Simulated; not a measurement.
The calculation used DFT PBE, scalar-relativistic, plane waves, PAW. All cells share a 420 eV cutoff and Γ-centred k meshes spaced about 0.3 Å⁻¹ or finer (0.25 for metals, 2π included). No spin polarisation. Cell and atoms relax within the symmetry of the start, first on a coarse mesh.

One candidate of a structure search for NaGa4 was a random cell (P6_3/mmc), with a guessed size:

Space group P6_3/mmc (No. 194). a = 6.204 Å, b = 6.204 Å, c = 5.416 Å, α = 90.00°, β = 90.00°, γ = 120.00°
```tsv
atom	site	symmetry	x	y	z
Na	2d	-6m2	0.3333	0.6667	0.7500
Ga	6h	mm2	0.1253	0.2506	0.2500
Ga	2a	-3m.	0.0000	0.0000	0.0000
```

**Question.** Where does the relaxation end?

**Answer.** It goes from P6_3/mmc at 18.1 Å³/atom to P6_3/mmc at 22.0 Å³/atom. Conventional cell: a = 6.613 Å, c = 5.804 Å. Around Na lie 12 Ga at 3.29–3.33 Å; Ga on a site of symmetry mm2 has 4 Ga at 2.69 Å and 4 Na at 3.29–3.33 Å; Ga on a site of symmetry -3m has 6 Ga at 2.69 Å and 2 Ga at 2.90 Å.

```xyz
10
Lattice="6.6127 0.0000 0.0000 -3.3063 5.7267 0.0000 0.0000 0.0000 5.8040" Properties=species:S:1:pos:R:3 pbc="T T T"
Na    0.0000    3.8178    4.3530
Na    3.3063    1.9089    1.4510
Ga    0.0000    2.2631    1.4510
Ga    1.3464    4.5952    1.4510
Ga   -1.3464    4.5952    1.4510
Ga    3.3063    3.4636    4.3530
Ga    1.9599    1.1315    4.3530
Ga    4.6528    1.1315    4.3530
Ga    0.0000    0.0000    0.0000
Ga    0.0000    0.0000    2.9020
```

**Question.** How far does this end lie above the lowest NaGa4 cell of the search, and what is that cell?

**Answer.** It lies 154 meV/atom above the lowest cell, into which a cell as deposited in COD also relaxes. Space group I4/mmm (No. 139), tetragonal, a = 4.282 Å, c = 11.314 Å. Na is surrounded by 8 Ga at 3.28 Å and 8 Ga at 3.55 Å; around Ga on a site of symmetry -4m2 lie 4 Ga at 2.66 Å, 4 Ga at 3.03 Å and 4 Na at 3.55 Å; Ga on a site of symmetry 4mm is surrounded by 5 Ga at 2.51–2.66 Å and 4 Na at 3.28 Å. Counting all near atoms (those within 1.25 times the shortest distance at each site; a plus sign parts nearer from farther groups; a slash parts the counts of unlike sites), the guess's end has Na 12+6, Ga 4+4/8 and the lowest cell has Na 16, Ga 5/4+4. The lowest cell has 20.7 Å³/atom and no gap on its mesh; the guess's end has none either.

The guess's end is held by its symmetry and can be a saddle point. Forms with larger cells weren't tried and may lie lower. Some candidate types were left out of the draw beforehand, so a known form may be missing.

Time and hardware: 5 of the runs behind this (PBE cell relaxation; inputs of 5 to 10 atoms) took 84 s to 5.1 min of wall time each (median 96 s), on one thread of Intel Xeon at 2.7 GHz. Launch command: `dft run input.yaml --threads 1 --pin off --max-ram 2560MiB --backend cpu --events-out ev --progress --plain --runs-dir out`. The hosts were shared with other jobs. The program was a development build.
